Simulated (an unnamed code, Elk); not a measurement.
# Core levels of TiO2

```
CELL_PARAMETERS angstrom
4.59400 0.00000 0.00000
0.00000 4.59400 0.00000
0.00000 0.00000 2.95900
ATOMIC_POSITIONS crystal
Ti 0.00000 0.00000 0.00000
Ti 0.50000 0.50000 0.50000
O 0.30600 0.30600 0.00000
O 0.19400 0.80600 0.50000
O 0.69400 0.69400 0.00000
O 0.80600 0.19400 0.50000
```

Atoms are numbered in the order listed.

The geometry is COD entry 9007432, unchecked; take it as a test cell.

Theory: Elk 11.2.3 with local patches, DFT, PBE, all-electron APW+lo, Dirac cores, scalar-relativistic bands.

Settings: a Γ-centred 5×5×8 k mesh, Fermi–Dirac smearing of 0.0544 eV, R·Kmax = 7.5 on the mean sphere radius, lmax = 10, no spin polarisation; the unnamed code's LAPW agrees with Elk's plain run of this crystal within 0.15 eV in the gap (where the two part, Elk's levels and gaps are left out).

Levels are Kohn–Sham eigenvalues in eV below the valence-band top. Cores are solved by the Dirac equation on point nuclei, without Breit or QED terms; the bands are scalar-relativistic. These are initial-state values: measured binding energies are usually larger (except deep s levels of the heaviest atoms), while splittings and shifts carry over better.

Ti1 (sphere radius 1.92 bohr, 19.20 e inside): 1s 4862.2, 2s 531.59, 2p1/2 442.70, 2p3/2 436.93

Problem. List the core levels of O3.

Solution. 1s 504.42.

Shifts from these values (positive: deeper below the valence-band top) under changes of the run:

| change | Ti1 1s (eV) | Ti1 2p3/2 (eV) | O3 1s (eV) |
| --- | --- | --- | --- |
| volume scaled by 0.96 | -0.28 | -0.25 | -0.05 |
| volume scaled by 0.99 | -0.07 | -0.06 | -0.01 |
| volume scaled by 1.02 | +0.13 | +0.12 | +0.02 |
| volume scaled by 1.06 | +0.37 | +0.33 | +0.07 |
| volume scaled by 0.94 | -0.43 | -0.38 | -0.08 |
| volume scaled by 0.98 | -0.14 | -0.12 | -0.03 |
| volume scaled by 1.01 | +0.07 | +0.06 | +0.01 |
| volume scaled by 1.04 | +0.25 | +0.23 | +0.05 |

Wall-clock times with 6 atoms in the input: unnamed code, 57 s on 2 threads of Intel Xeon Platinum 8488C (Sapphire Rapids). Each time covers all that its run computed. The hosts were shared, and the unnamed code was a development build.
